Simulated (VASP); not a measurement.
Input of a VASP 6.6.1 run:

The input INCAR:

```
PREC = Accurate ; ENCUT = 520
EDIFF = 1E-7 ; ISMEAR = -1
SIGMA = 0.0388 ; LREAL = Auto
LASPH = T ; NELM = 100
ALGO = Normal ; ISIF = 2
LWAVE = F ; LCHARG = F
GGA = PE ; NBANDS = 66
```

KPOINTS

```
Automatic mesh
0
Gamma
  2 2 2
  0.5 0.5 0.5
```

Contents of POSCAR:

```
MgZnO2
1.0
    0.0000000000      3.5261549691      4.9629036599
   -3.0537397809     -1.7630774846      4.9629036598
    3.0537397809     -1.7630774846      4.9629036598
Mg Zn O
4 4 8
Direct
    0.0030659198     -0.0004440565     -0.0062896757
    0.0161374148      0.4811103131      0.4874818448
    0.5227334475      0.4880321611      0.0026820310
    0.4985512872     -0.0179751112      0.5149380106
    0.5008087724      0.5036001400      0.5020472900
    0.5002483511     -0.0092595380      0.0061645005
    0.0062204746      0.0017282776      0.4916688447
   -0.0098408424      0.5022642847      0.0020854517
    0.2494229392      0.2529962980      0.2577242712
    0.2302148210      0.7667985898      0.7461429333
    0.7416513575      0.7398058349      0.2427985229
    0.7360377409      0.2313615308      0.7608365732
    0.7326463950      0.7284614382      0.7373934370
    0.7726141130      0.2395444084      0.2437923145
    0.2524002152      0.2545291503      0.7367280623
    0.2478121931      0.7553933080      0.2450597132
```

Potentials or basis: VASP PAW PBE potentials, release 64 (Mg, Zn, O).

Command:

```bash
$ cat potpaw_PBE.64/Mg/POTCAR potpaw_PBE.64/Zn/POTCAR potpaw_PBE.64/O/POTCAR > POTCAR
$ mpirun -np 1 vasp_std > vasp.out
```

Question: Estimate the pressure.

Answer: 0.5 GPa.

Question: What does it give for the largest force?

Answer: 1.207 eV/Å.

Forces in eV/Å, atoms in the order of the input:
```
Mg   0.191 -0.002  0.051
Mg  -0.206 -0.884  0.637
Mg   0.363 -0.687 -0.762
Mg  -0.739 -0.041 -0.051
Zn   0.477 -0.253 -0.379
Zn  -0.443 -0.232 -0.299
Zn   0.258 -0.162 -0.319
Zn  -0.350  0.739 -0.049
O   -0.245  0.667  0.279
O    0.533  0.353  0.272
O    0.119  0.051  1.200
O   -0.377  0.169  0.935
O   -0.028  0.582  0.684
O    0.020 -0.483 -1.047
O    0.262 -0.110 -0.375
O    0.162  0.292 -0.776
```

Caveat: the k mesh is coarse (spacing up to 0.63 Å⁻¹), so the values aren't converged; forces of over 1 eV/Å show positions far from the minimum, so gaps and moduli don't describe the material at rest.

Timing: the PBE single point behind this (16 atoms in its input) took 82 s (wall time) on one MPI rank of Intel Xeon 6975P-C (Granite Rapids). The host was shared with other jobs.
